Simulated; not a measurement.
**TaAs$_{2}$: energy from the work of forces and stress**

```xyz
6
Lattice="4.6837 -1.7100 0.0000 4.6837 1.7100 0.0000 -3.8746 0.0000 6.7703" Properties=species:S:1:pos:R:3 pbc="T T T"
Ta    4.7777    0.0000    5.4422
Ta    0.7152    0.0000    1.3281
As   -0.7360    0.0000    3.5736
As    6.2289    0.0000    3.1967
As    2.1033    0.0000    6.0532
As    3.3896    0.0000    0.7171
```

These are results of an electronic-structure code, DFT r2SCAN, scalar-relativistic, plane waves, PAW, not measurements.

Plane waves to 500 eV, a k mesh through Γ of 12×12×6 on the computed 6-atom cell and Gaussian smearing (0.10 eV); no spin polarisation.

At the start the stress (GPa, compression positive, xx yy zz yz xz xy) is -0.17 -0.21 -0.14 0.00 0.01 0.00 and the forces (eV/Å) are Ta1 (0.01, 0.00, 0.01); Ta2 (-0.01, 0.00, -0.01); As3 (0.01, 0.00, 0.00); As4 (-0.01, 0.00, 0.00); As5 (0.01, 0.00, 0.01); As6 (-0.01, 0.00, -0.01). Each variant moves atoms by u and then strains the cell by ε, so an atom ends at (r + u)(1 + ε); shears are tensor components, each standing twice in ε. The starting volume is 108.45 Å³.

Variant 1: strain (xx yy zz yz xz xy, %) 2.15 3.22 -3.31 0.00 0.06 0.00, moves (Å) Ta1 (-0.028, 0.000, -0.019); Ta2 (0.028, 0.000, 0.019); As3 (-0.010, 0.000, -0.026); As4 (0.010, 0.000, 0.026); As5 (0.029, 0.000, 0.001); As6 (-0.029, 0.000, -0.001). There the stress is -6.07 -6.20 5.13 0.00 -1.80 0.00 GPa and the forces (eV/Å) are Ta1 (0.37, 0.00, 0.46); Ta2 (-0.37, 0.00, -0.46); As3 (-0.15, 0.00, 0.45); As4 (0.15, 0.00, -0.45); As5 (-0.56, 0.00, -0.09); As6 (0.56, 0.00, 0.09).

Variant 2: strain (xx yy zz yz xz xy, %) 4.67 4.08 4.85 0.34 0.71 1.00, moves (Å) Ta1 (0.002, -0.013, -0.002); Ta2 (-0.002, 0.013, 0.002); As3 (0.032, 0.016, -0.012); As4 (-0.032, -0.016, 0.012); As5 (-0.019, -0.005, 0.027); As6 (0.019, 0.005, -0.027). There the stress is -15.41 -13.04 -15.62 -0.69 -1.51 -1.22 GPa and the forces (eV/Å) are Ta1 (0.18, 0.14, 0.15); Ta2 (-0.18, -0.14, -0.15); As3 (-0.04, -0.07, 0.29); As4 (0.04, 0.07, -0.29); As5 (-0.18, 0.02, 0.18); As6 (0.18, -0.02, -0.18).

**Question.** Estimate each change of free energy from forces and stresses by the trapezoid rule along the path (r + tu)(1 + tε), t from 0 to 1, and compare with the computed change.

**Answer.** The derivative of the energy along the path is −F·u(1 + tε) for the atoms and −V σ(1 + tε)⁻¹ : ε for the cell, with F, σ and V taken at t (σ positive in compression; 1 eV/Å³ = 160.2 GPa). Averaging t = 0 and t = 1 gives, in meV per atom:
```tsv
variant	work on atoms	work on cell	sum	computed
1	7.6	29.1	36.6	38.2
2	-0.2	127.9	127.7	139.0
```

The rule is exact for a quadratic energy surface and overshoots a term ct³ by c/2, so the difference between the last two columns measures the net anharmonic part along the path (terms of opposite sign can cancel, and the finite basis adds a little): 4 to 8 % here.

Spin–orbit coupling is left out, which can shift energies with elements as heavy as these.

Timing: 3 timed runs behind this (r2SCAN single point; inputs of 6 atoms) took 64 s to 2.9 min of wall time each, on one thread (processor not recorded). Launch command: `dft run input.yaml --threads 1 --pin off --max-ram 2560MiB --backend cpu --events-out ev --progress --plain --runs-dir out`. The program was a development build.
